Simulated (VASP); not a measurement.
# KI (Fm-3m) in VASP: a series of runs

KI is run at these levels: PBE; tasks: single point.

Everything below comes from runs of VASP 6.6.1. Logs are shortened: lines on timing, memory, paths and dates and some standing lists are left out, and cuts for length are marked.

**What was measured.**

A printed reference work, monograph reports, for a bulk crystal of KI: band gap 6.32 eV.

The runs below are set against these values where they give the same quantity.

## 1. The cell of the first run

Symmetry: Fm-3m, No. 225, cubic system. The conventional cell has a = 7.133 Å, b = 7.133 Å, c = 7.133 Å, α = 90.00°, β = 90.00°, γ = 90.00°. Within 4.7 Å of K (site symmetry m-3m) lie 6 I at 3.57 Å. Within 4.7 Å of I (site symmetry m-3m) lie 6 K at 3.57 Å.

## 2. Single point, PBE

INCAR

```
SYSTEM = KI
PREC     = Accurate       ! precision mode
ENCUT    = 500            ! plane-wave cutoff, eV
EDIFF    = 1E-6           ! SCF threshold, eV
ISMEAR   = 0              ! smearing method
SIGMA    = 0.1            ! smearing width, eV
LREAL    = .FALSE.        ! projectors in reciprocal space
LASPH    = .TRUE.         ! aspherical terms in the spheres
NELM     = 120            ! most SCF steps
ALGO     = Normal         ! electronic algorithm
ISIF     = 2              ! what is computed and relaxed
LWAVE    = .FALSE.        ! write WAVECAR
LCHARG   = .FALSE.        ! write CHGCAR
GGA      = PE             ! functional
NBANDS   = 15             ! bands
GGA_COMPAT= .FALSE.
```

KPOINTS

```
regular mesh
0
G
  4 4 4
  0 0 0
```

POSCAR

```
KI
1.0
    0.0000000000      3.5664317646      3.5664317646
    3.5664317646      0.0000000000      3.5664317646
    3.5664317646      3.5664317646      0.0000000000
K I
1 1
Direct
    0.0000000000      0.0000000000      0.0000000000
    0.5000000000      0.5000000000      0.5000000000
```

Potentials or basis: VASP PAW PBE potentials, release 64 (K_sv, I).

Run with:

```bash
> cat potpaw_PBE.64/K_sv/POTCAR potpaw_PBE.64/I/POTCAR > POTCAR
> mpirun -np 1 vasp_std > vasp.out
```

OUTCAR:

```text
SYSTEM = KI
   PREC = Accurate
   ENCUT = 500
   EDIFF = 1E-6
   ISMEAR = 0
   LREAL = .FALSE.
   LASPH = .TRUE.
   NELM = 120
   ISIF = 2
   GGA = PE

 ion  position               nearest neighbor table
   1  0.000  0.000  0.000-   2 3.57   2 3.57   2 3.57   2 3.57   2 3.57   2 3.57
   2  0.500  0.500  0.500-   1 3.57   1 3.57   1 3.57   1 3.57   1 3.57   1 3.57

  LATTYP: Found a face centered cubic cell.
 ALAT       =     7.1328635292

  Lattice vectors:

 A1 = (   0.0000000000,   3.5664317646,   3.5664317646)
 A2 = (   3.5664317646,   0.0000000000,   3.5664317646)
 A3 = (   3.5664317646,   3.5664317646,   0.0000000000)

Analysis of symmetry for initial positions (statically):
=====================================================================
 Subroutine PRICEL returns:
 Original cell was already a primitive cell.

 Routine SETGRP: Setting up the symmetry group for a
 face centered cubic supercell.

 Subroutine GETGRP returns: Found 48 space group operations
 (whereof 48 operations were pure point group operations)
 out of a pool of 48 trial point group operations.

The static configuration has the point symmetry O_h .

Analysis of symmetry for dynamics (positions and initial velocities):
=====================================================================
 Subroutine PRICEL returns:
 Original cell was already a primitive cell.

 Routine SETGRP: Setting up the symmetry group for a
 face centered cubic supercell.

 Subroutine GETGRP returns: Found 48 space group operations
 (whereof 48 operations were pure point group operations)
 out of a pool of 48 trial point group operations.

The dynamic configuration has the point symmetry O_h .

 Subroutine INISYM returns: Found 48 space group operations
 (whereof 48 operations are pure point group operations),
 and found     1 'primitive' translations

----------------------------------------------------------------------------------------

                                     Primitive cell

  volume of cell :      90.7260

  direct lattice vectors                    reciprocal lattice vectors
     0.000000000  3.566431765  3.566431765    -0.140196149  0.140196149  0.140196149
     3.566431765  0.000000000  3.566431765     0.140196149 -0.140196149  0.140196149
     3.566431765  3.566431765  0.000000000     0.140196149  0.140196149 -0.140196149

  length of vectors
     5.043696171  5.043696171  5.043696171     0.242826854  0.242826854  0.242826854

  position of ions in fractional coordinates (direct lattice)
     0.000000000  0.000000000  0.000000000
     0.500000000  0.500000000  0.500000000

  ion indices of the primitive-cell ions
   primitive index   ion index
                 1           1
                 2           2

----------------------------------------------------------------------------------------

 KPOINTS: regular mesh

Automatic generation of k-mesh.
 Grid dimensions read from file:
 generate k-points for:    4    4    4

 Generating k-lattice:

  Cartesian coordinates                     Fractional coordinates (reciprocal lattice)
    -0.035049037  0.035049037  0.035049037     0.250000000  0.000000000  0.000000000
     0.035049037 -0.035049037  0.035049037     0.000000000  0.250000000  0.000000000
     0.035049037  0.035049037 -0.035049037     0.000000000  0.000000000  0.250000000

  Length of vectors
     0.060706713  0.060706713  0.060706713

  Shift w.r.t. Gamma in fractional coordinates (k-lattice)
     0.000000000  0.000000000  0.000000000

 Subroutine IBZKPT returns following result:
 ===========================================

 Found      8 irreducible k-points:

 Following reciprocal coordinates:
            Coordinates               Weight
  0.000000  0.000000  0.000000      1.000000
  0.250000  0.000000  0.000000      8.000000
  0.500000  0.000000  0.000000      4.000000
  0.250000  0.250000  0.000000      6.000000
  0.500000  0.250000  0.000000     24.000000
 -0.250000  0.250000  0.000000     12.000000
  0.500000  0.500000  0.000000      3.000000
 -0.250000  0.500000  0.250000      6.000000
   k-points           NKPTS =      8   k-points in BZ     NKDIM =      8   number of bands    NBANDS=     15
   number of dos      NEDOS =    301   number of ions     NIONS =      2
   total plane-waves  NPLWV =  64000
   dimension x,y,z NGX =    40 NGY =   40 NGZ =   40
   dimension x,y,z NGXF=    80 NGYF=   80 NGZF=   80
   ions per type =               1   1
   NGX,Y,Z   is equivalent  to a cutoff of  13.18, 13.18, 13.18 a.u.
   NGXF,Y,Z  is equivalent  to a cutoff of  26.37, 26.37, 26.37 a.u.
 SYSTEM =  KI
   PREC   = accura    normal or accurate (medium, high low for compatibility)
   ISTART =      0    job   : 0-new  1-cont  2-samecut
   ICHARG =      2    charge: 1-file 2-atom 10-const
   ISPIN  =      1    spin polarized calculation?
   LNONCOLLINEAR =      F non collinear calculations
   LSORBIT =      F    spin-orbit coupling
   LASPH  =      T    aspherical Exc in radial PAW
   ENCUT  =  500.0 eV  36.75 Ry    6.06 a.u.   9.20  9.20  9.20*2*pi/ulx,y,z
   NELM   =    120;   NELMIN=  2; NELMDL= -5     # of ELM steps
   EDIFF  = 0.1E-05   stopping-criterion for ELM
   LREAL  =      F    real-space projection
   EDIFFG = 0.1E-04   stopping-criterion for IOM
   NSW    =      0    number of steps for IOM
   IBRION =     -1    ionic relax: 0-MD 1-quasi-New 2-CG
   NFREE  =      0    steps in history (QN), initial steepest desc. (CG)
   ISIF   =      2    stress and relaxation
   ISYM   =      2    0-nonsym 1-usesym 2-fastsym
   POTIM  = 0.5000    time-step for ionic-motion
   TEBEG  =    0.0;   TEEND  =   0.0 temperature during run
   PSTRESS=    0.0 pullay stress
   NELECT =      16.0000    total number of electrons
   NUPDOWN=      -1.0000    fix difference up-down
   EMIN   =  10.00;   EMAX   =-10.00  energy-range for DOS
   EFERMI =   0.00;   METHOD = LEGACY
   ISMEAR =     0;   SIGMA  =   0.10  broadening in eV -4-tet -1-fermi 0-gaus
   EFERMI_NEDOS =   21; number of points for ismear=-14 and -15
   IALGO  =     38    algorithm
   IMIX   =      4    mixing-type and parameters
     AMIX     =   0.40;   BMIX     =  1.00
     AMIX_MAG =   1.60;   BMIX_MAG =  1.00
  volume/ion in A,a.u.               =      45.36       306.12
  Fermi-wavevector in a.u.,A,eV,Ry     =   0.918060  1.734881 11.467447  0.842834
  Thomas-Fermi vector in A             =   2.043099
   LORBIT       =      0    0 simple, 1 ext, 2 COOP (PROOUT), +10 PAW based schemes
   GGA     = PE    functional components
   LHFCALC =     F    Hartree Fock is set to
   AEXX    =    0.0000 exact exchange contribution
   IVDW    =     0    specifies the selected vdW correction
   LEPSILON=     F    determine dielectric tensor
   LRPA    =     F    only Hartree local field effects (RPA)
 non-spin polarized calculation
 Gauss-broadening in eV      SIGMA  =   0.10
  energy-cutoff  :      500.00
  volume of cell :       90.73
 maximum number of plane-waves:      2332
 NGX is ok and might be reduce to    40
   NGX = 19   NGY = 19   NGZ = 19

 number of electron      16.0000000 magnetization

 Free energy of the ion-electron system (eV)
  ---------------------------------------------------
  ext. energy  EPLUGINS =         0.00000000
  ---------------------------------------------------
  free energy    TOTEN  =        -5.56252501 eV

  energy without entropy =       -5.56252501  energy(sigma->0) =       -5.56252501

 E-fermi :  -0.0828     XC(G=0):  -7.0668

 val. band max:       -0.5593315375   @ k =   0.0000   0.0000   0.0000
 cond. band min:       3.3377255308   @ k =   0.0000   0.0000   0.0000
 fundamental gap:      3.8970570684
 Fermi energy:        -0.0828435286

 k-point     1 :       0.0000    0.0000    0.0000
  band No.  band energies     occupation
      1     -29.1141      2.00000
      2     -12.5980      2.00000
      3     -12.5980      2.00000
      4     -12.5980      2.00000
      5     -11.0197      2.00000
      6      -0.5593      2.00000
      7      -0.5593      2.00000
      8      -0.5593      2.00000
      9       3.3377      0.00000
     10       5.9467      0.00000
     11       5.9467      0.00000
     12       5.9467      0.00000
     13       6.6449      0.00000
     14       6.6449      0.00000
     15       9.1941      0.00000

 k-point     2 :       0.2500    0.0000    0.0000
  band No.  band energies     occupation
      1     -29.1132      2.00000
      2     -12.6632      2.00000
      3     -12.5991      2.00000
      4     -12.5991      2.00000
      5     -10.8960      2.00000
      6      -1.2815      2.00000
      7      -0.7230      2.00000
      8      -0.7230      2.00000
      9       4.4243      0.00000
     10       5.9845      0.00000
     11       6.5381      0.00000
     12       6.5381      0.00000
     13       7.3105      0.00000
     14       7.3105      0.00000
     15       9.6168      0.00000

 k-point     3 :       0.5000    0.0000    0.0000
  band No.  band energies     occupation
      1     -29.1124      2.00000
      2     -12.7213      2.00000
      3     -12.6002      2.00000
      4     -12.6002      2.00000
      5     -10.7773      2.00000
      6      -1.8154      2.00000
      7      -0.8723      2.00000
      8      -0.8723      2.00000
      9       4.9325      0.00000
     10       7.0638      0.00000
     11       7.5256      0.00000
     12       7.5256      0.00000
     13       8.0933      0.00000
     14       8.0933      0.00000
     15       8.5973      0.00000
[... 55 lines left out ...]
 k-point     7 :       0.5000    0.5000    0.0000
  band No.  band energies     occupation
      1     -29.1118      2.00000
      2     -12.6377      2.00000
      3     -12.6141      2.00000
      4     -12.6141      2.00000
      5     -10.8880      2.00000
      6      -1.5133      2.00000
      7      -0.9100      2.00000
      8      -0.9100      2.00000
      9       4.4189      0.00000
     10       5.1397      0.00000
     11       7.5049      0.00000
     12       8.0618      0.00000
     13       8.1058      0.00000
     14       8.9841      0.00000
     15       8.9841      0.00000

 k-point     8 :      -0.2500    0.5000    0.2500
  band No.  band energies     occupation
      1     -29.1118      2.00000
      2     -12.6401      2.00000
      3     -12.6258      2.00000
      4     -12.6258      2.00000
      5     -10.8389      2.00000
      6      -1.2532      2.00000
      7      -1.2532      2.00000
      8      -1.1257      2.00000
      9       5.8901      0.00000
     10       5.8901      0.00000
     11       5.9994      0.00000
     12       7.5203      0.00000
     13       8.1910      0.00000
     14       9.0146      0.00000
     15       9.3362      0.00000

------------------------ aborting loop because EDIFF is reached ----------------------------------------

  FORCE on cell =-STRESS in cart. coord.  units (eV):
  Direction    XX          YY          ZZ          XY          YZ          ZX
  --------------------------------------------------------------------------------------
  -------------------------------------------------------------------------------------
  Total        0.1508779      0.1508779      0.1508779     -0.0000000     -0.0000000      0.0000000
  in kB        2.6644311      2.6644311      2.6644311     -0.0000000     -0.0000000      0.0000000
  external PRESSURE =       2.6644311 kB  Pullay stress =       0.0000000 kB

 VOLUME and BASIS-vectors are now :
 -----------------------------------------------------------------------------
  energy-cutoff  :      500.00
  volume of cell :       90.73
      direct lattice vectors                 reciprocal lattice vectors
     0.000000000  3.566431765  3.566431765    -0.140196149  0.140196149  0.140196149
     3.566431765  0.000000000  3.566431765     0.140196149 -0.140196149  0.140196149
     3.566431765  3.566431765  0.000000000     0.140196149  0.140196149 -0.140196149

 POSITION                                       TOTAL-FORCE (eV/Angst)
 -----------------------------------------------------------------------------------
      0.00000      0.00000      0.00000        -0.000000      0.000000     -0.000000
      3.56643      3.56643      3.56643         0.000000     -0.000000      0.000000
 -----------------------------------------------------------------------------------
    total drift:                                0.000000     -0.000000     -0.000000

  FREE ENERGIE OF THE ION-ELECTRON SYSTEM (eV)
  ---------------------------------------------------
  free  energy   TOTEN  =        -5.5625250149 eV

  energy  without entropy=       -5.5625250149  energy(sigma->0) =       -5.56252501
```

Run time: 20 s. Hardware: 1 thread of Intel Xeon Platinum 8375C at 2.90GHz (Ice Lake), shared host; peak memory 0.22 GiB.

What came out:

```yaml
Free_energy: -5.5625 eV
Pressure: 0.3 GPa
Band_gap_on_the_k_mesh: 3.90 eV
```

Levels at points of the mesh, in eV from the valence-band top:
```csv
k point,band 5,band 6,band 7,band 8,band 9,band 10,band 11,band 12
"(0.00, 0.00, 0.00)",-10.46,0.00,0.00,0.00,3.90,6.51,6.51,6.51
"(0.50, 0.00, 0.00)",-10.22,-1.26,-0.31,-0.31,5.49,7.62,8.08,8.08
"(0.50, 0.50, 0.00)",-10.33,-0.95,-0.35,-0.35,4.98,5.70,8.06,8.62
```

Caveat: spin-orbit coupling is left out, which moves the levels of the heavy elements.

## 3. Single point, PBE

This run uses another cell than the first one, of 46.29 Å³/atom.

INCAR

```
SYSTEM = KI
PREC = Accurate ; ENCUT = 500
EDIFF = 1E-6 ; ISMEAR = 0
SIGMA = 0.02 ; LREAL = .FALSE.
LASPH = .TRUE. ; NELM = 120
ALGO = Normal ; ISIF = 2
LWAVE = .FALSE. ; LCHARG = .FALSE.
GGA = PE ; NBANDS = 15
GGA_COMPAT = .FALSE.
```

KPOINTS

```
regular mesh
0
G
  6 6 6
  0 0 0
```

POSCAR

```
KI
1.0
    0.0000000000      3.5906504121      3.5906504121
    3.5906504121      0.0000000000      3.5906504121
    3.5906504121      3.5906504121      0.0000000000
K I
1 1
Direct
    0.0000000000      0.0000000000      0.0000000000
    0.5000000000      0.5000000000      0.5000000000
```

Potentials or basis: VASP PAW PBE potentials, release 64 (K_sv, I).

Run with:

```bash
> cat potpaw_PBE.64/K_sv/POTCAR potpaw_PBE.64/I/POTCAR > POTCAR
> mpirun -np 1 vasp_std > vasp.out
```

Wall time 37 s (1 thread of Intel Xeon Platinum 8375C at 2.90GHz (Ice Lake), shared host); peak memory 0.23 GiB.

It converged, with:

```yaml
Free_energy: -5.5651 eV
Pressure: 0.0 GPa
Band_gap_on_the_k_mesh: 3.85 eV
```

Levels at points of the mesh, in eV from the valence-band top:
| k point | band 4 | band 5 | band 6 | band 7 | band 8 | band 9 | band 10 | band 11 | band 12 | band 13 |
| --- | --- | --- | --- | --- | --- | --- | --- | --- | --- | --- |
| (0.00, 0.00, 0.00) | -12.07 | -10.43 | 0.00 | 0.00 | 0.00 | 3.85 | 6.51 | 6.51 | 6.51 | 7.20 |
| (0.50, 0.00, 0.00) | -12.08 | -10.21 | -1.21 | -0.30 | -0.30 | 5.47 | 7.56 | 8.04 | 8.04 | 8.62 |
| (0.50, 0.50, 0.00) | -12.09 | -10.31 | -0.92 | -0.34 | -0.34 | 5.01 | 5.65 | 8.04 | 8.56 | 8.56 |

Caveat: spin-orbit coupling is left out, which moves the levels of the heavy elements.

## 4. How close it comes

Step 3. Measured gap of KI: 6.32 eV (a printed reference work, monograph). This calculation gives 3.85 eV (-2.47 eV). Spin-orbit coupling on I is left out. The value is that of PBE, without temperature or zero-point motion. Semilocal functionals fall short of measured gaps as a rule.
